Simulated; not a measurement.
# LuF3 (P-3m1): a single-point run

Wanted: a converged single-point run for LuF3 (P-3m1), and a check of what comes out. The structure is shown as the input types it.

Computed with an electronic-structure code (DFT r2SCAN, scalar-relativistic, plane waves, PAW, unless a step's input says otherwise).

3 further runs of the same task are left out: 1 that didn't finish, 2 set aside as unsound or not needed.

### 1 The system as given

The structure is trigonal, space group P-3m1 (No. 164). The conventional cell has a = 3.868 Å, b = 3.868 Å, c = 4.269 Å, α = 90.00°, β = 90.00°, γ = 120.00°. F (site symmetry 3m) has 3 Lu at 2.28 Å as nearest neighbours. Around F (site symmetry -3m) lie 2 Lu at 2.13 Å. Lu (site symmetry -3m) is surrounded by 8 F at 2.13 to 2.28 Å.

As a file:

```
CELL_PARAMETERS angstrom
3.86769 0.00000 0.00000
-1.93384 3.34951 0.00000
0.00000 0.00000 4.26888
ATOMIC_POSITIONS crystal
F 0.33333 0.66667 0.60924
F 0.66667 0.33333 0.39076
F 0.00000 0.00000 0.00000
Lu 0.00000 0.00000 0.50000
```

### 2 Input and run

input.yaml reads:

```yaml
crystal:
  lattice:
    - [3.867686490581, 0.0, 0.0]
    - [-1.93384324529, 3.349514754717, 0.0]
    - [0.0, 0.0, 4.2688752007]
  atoms:
    - { symbol: F, position: [0.3333333333333, 0.6666666666667, 0.6092394111] }
    - { symbol: F, position: [0.6666666666667, 0.3333333333333, 0.3907605889] }
    - { symbol: F, position: [0.0, 0.0, 0.0] }
    - { symbol: Lu, position: [0.0, 0.0, 0.5] }
basis:
  ecutwfc: "50 eV"
  ecutrho_ratio: 4
kpoints:
  mp_grid: { grid: [8, 8, 6] }
hamiltonian:
  xc: r2scan
scf:
  occupations: { method: gaussian, width: 0.05 }
  max_iter: 50
output:
  forces: true
  stress: true
```

Command:

```
> dft run input.yaml --threads 2 --pin off --max-ram 3072MiB --backend cpu --events-out ev --progress --plain --runs-dir out
```

**Question.** How will this run end, and is anything wrong with its input?

The run converged and reported no error, with warnings (cutoff below recommended). It gives a pressure of -6578 GPa and a largest force of 8.3 eV/Å, which is large.

Look at the input: basis.ecutwfc is 50 eV. The cutoff lies far under what these potentials need. The potentials' recommended cutoff is 500 eV.

Run again and compare: set basis.ecutwfc to 500.

Run times: of two timed runs behind this (inputs of 4 atoms), the shorter needed 0.9 s of wall time and the longer 22 s, on 2 threads of Intel Xeon 6975P-C (Granite Rapids). Of these: r2SCAN single point, 22 s. The hosts were shared, and the program was a development build.
